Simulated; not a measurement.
A plane-wave DFT run (scalar-relativistic PAW potentials unless the input names others): input and command.

```yaml
crystal:
  lattice:
    - [4.0779910993, 0.0, 0.0]
    - [0.0, 4.0779910993, 0.0]
    - [0.0, 0.0, 4.0779910993]
  atoms:
    - { symbol: Ag, position: [0.0, 0.0, 0.0] }
    - { symbol: Pt, position: [0.0, 0.5, 0.5] }
    - { symbol: Pt, position: [0.5, 0.0, 0.5] }
    - { symbol: Pt, position: [0.5, 0.5, 0.0] }
kpoints:
  mp_grid: { grid: [10, 10, 10] }
hamiltonian:
  xc: pbe
  hubbard: { sites: [{ species: Pt, l: d, u_eff: 2.0 }], double_counting: fll }
scf:
  occupations: { method: gaussian, width: 0.1 }
output:
  forces: true
  eigenvalues: true
  stress: true
```

```bash
dft run input.yaml --threads 1 --pin off --max-ram 2560MiB --backend cpu --events-out ev --progress --plain --runs-dir out
```

Abridged log:
```
Basis set: ecut = 420 eV, 1357 PW (Γ), exchange–correlation on 60×60×60 points (8 copies of the dense FFT grid, shifted against one another)
Bands: 44, of which v1, the nominal top of the filled ones, is band 37 counted from 1 (36 counted from 0)
Symmetry: 48 space group operations
k-points: 56 of 1000
SCF iter   1: F=—  HF=-45158.170076 eV  |F-HF|=—  |Δ(HF+E_count)|=         —  Δρ=8.56e-2  dr2=5.95e0  ethr=3.10e-3  ⟨swp⟩=5.0  Hψ=7610  notcnv=0  defer=22
SCF iter   2: F=—  HF=-45156.962754 eV  |F-HF|=—  |Δ(HF+E_count)|=    1.21e0  Δρ=3.05e-2  dr2=6.62e-1  ethr=3.10e-3  ⟨swp⟩=2.1  Hψ=3982  notcnv=0  defer=116
SCF iter   3: F=—  HF=-45156.849770 eV  |F-HF|=—  |Δ(HF+E_count)|=   1.13e-1  Δρ=9.44e-3  dr2=3.97e-2  ethr=9.07e-4  ⟨swp⟩=2.2  Hψ=3880  notcnv=0  defer=115
SCF iter   4: F=—  HF=-45156.856445 eV  |F-HF|=—  |Δ(HF+E_count)|=   6.68e-3  Δρ=3.21e-3  dr2=6.06e-3  ethr=5.43e-5  ⟨swp⟩=1.4  Hψ=2789  notcnv=0  defer=104
SCF iter   5: F=—  HF=-45156.856073 eV  |F-HF|=—  |Δ(HF+E_count)|=   3.73e-4  Δρ=9.60e-4  dr2=8.91e-4  ethr=8.30e-6  ⟨swp⟩=2.1  Hψ=3939  notcnv=0  defer=104
SCF iter   6: F=—  HF=-45156.856058 eV  |F-HF|=—  |Δ(HF+E_count)|=   1.50e-5  Δρ=2.31e-4  dr2=5.28e-5  ethr=1.22e-6  ⟨swp⟩=2.3  Hψ=3653  notcnv=0  defer=104
SCF iter   7: F=—  HF=-45156.856048 eV  |F-HF|=—  |Δ(HF+E_count)|=   1.03e-5  Δρ=6.70e-5  dr2=3.18e-6  ethr=7.24e-8  ⟨swp⟩=2.1  Hψ=3302  notcnv=0  defer=104
SCF iter   8: F=—  HF=-45156.856047 eV  |F-HF|=—  |Δ(HF+E_count)|=   8.93e-8  Δρ=1.81e-5  dr2=2.40e-7  ethr=4.36e-9  ⟨swp⟩=2.0  Hψ=3476  notcnv=0  defer=104
SCF iter   9: F=-45156.856047 eV  HF=-45156.856047 eV  |F-HF|=2.38e-9  |Δ(HF+E_count)|=  6.48e-10  Δρ=3.26e-6  dr2=5.89e-9  ethr=1.37e-10  ⟨swp⟩=9.1  Hψ=8943  notcnv=0
SCF 1 converged in 9 iterations: F = -45156.856047 eV  dr2 = 5.89e-9
SCF converged after 9 iterations
Free energy (F): -45156.856047 eV
Harris-Foulkes:  -45156.856047 eV  (|F-HF|=2.38e-9)
Internal energy: -45156.832836 eV  (E = F + TS)
E sigma→0 (E₀):  -45156.844442 eV
Entropy (-TS):   -0.023212 eV (-5.803 meV/atom)
Fermi energy:    18.648226 eV
--- Forces (eV/Å), atoms counted from 1 ---
  atom   1  Ag     0.00000000     0.00000000     0.00000000
  atom   2  Pt     0.00000000     0.00000000     0.00000000
  atom   3  Pt     0.00000000     0.00000000     0.00000000
  atom   4  Pt     0.00000000     0.00000000     0.00000000
--- Stress (GPa, compression-positive) ---
       -9.367679       0.000000       0.000000
        0.000000      -9.367679       0.000000
        0.000000       0.000000      -9.367679
  P = ⅓ Tr σ = -9.3677 GPa (-93.677 kbar)
Occupation matrices written to <dir>
```

Apart from outputs and empty bands, the input differs from a reference run on usual settings in hamiltonian.hubbard: not typed → {"sites": [{"species": "Pt", "l": "d", "u_eff": 2.0}], "double_counting": "fll"}; basis.ecutwfc: 420 → not typed. The reference, at the same geometry (not necessarily relaxed), gave pressure -9.98 GPa, largest force 0.000 eV/Å, no gap on the mesh. This run converged in 9 SCF iterations (reference: 6) with an energy at zero smearing 625 meV/atom above the reference's (the Hamiltonian itself differs), pressure -9.37 GPa, largest force 0.000 eV/Å, no gap on the mesh.

Time: 13 s on 1 thread of Arm Neoverse V1 (shared host), peak memory 0.49 GiB.